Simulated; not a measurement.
The system is Gd2O3.

```xyz
5
Lattice="3.7285 0.0000 0.0000 -1.8643 3.2290 0.0000 0.0000 0.0000 5.8941" Properties=species:S:1:pos:R:3 pbc="T T T"
Gd    0.0000    2.1527    1.4610
Gd    1.8643    1.0763    4.4331
O     0.0000    2.1527    3.8058
O     1.8643    1.0763    2.0884
O     0.0000    0.0000    0.0000
```

The cell comes from a database or a generator and needn't be the stable form of this composition.

Base run:

* Program: an electronic-structure code
* Functional: LDA
* Potentials or basis: built-in PAW
* Cutoff: 420 eV (not typed: the program's choice for these potentials)
* k mesh: 8 × 8 × 5
* Occupations: fermi-dirac, width 0.05 eV
* Spin: collinear spin, ferromagnetic start
* Starting moments: [7.0, 7.0, 0.0, 0.0, 0.0] μB

Its results: band gap on the k mesh 2.80 eV, direct; pressure -8.1 GPa; net moment 14.00 μB per cell; site moments Gd +6.76; O +0.01, +0.02 μB; largest force 0.238 eV/Å.

The run is repeated on the same cell with these changes: functional from LDA to PBE. What comes out?

Band gap on the k mesh 2.96 eV, direct; pressure 2.4 GPa; net moment 14.00 μB per cell; site moments Gd +6.77; O +0.01 μB; largest force 0.010 eV/Å.

PBE binds less tightly than LDA, so the same cell stands under more pressure.

Caveats: spin-orbit coupling is left out, which moves the levels of the heavy elements; without U or exact exchange the f levels are misplaced, which can shift volumes; the PAW data sets come from PBE, with cores solved anew for the run's functional, which leaves a small shift of forces and pressure (some runs).

Wall time of the runs with 5 atoms in the input: PBE band structure, 22 s; LDA band structure, 31 s. They ran on one thread of Intel Xeon at 2.3 GHz. Launch command: `dft run input.yaml --threads 1 --pin off --max-ram 3584MiB --backend cpu --events-out ev --progress --plain --runs-dir out`. This isn't a like-for-like benchmark. The hosts were shared with other jobs. The program was a development build.
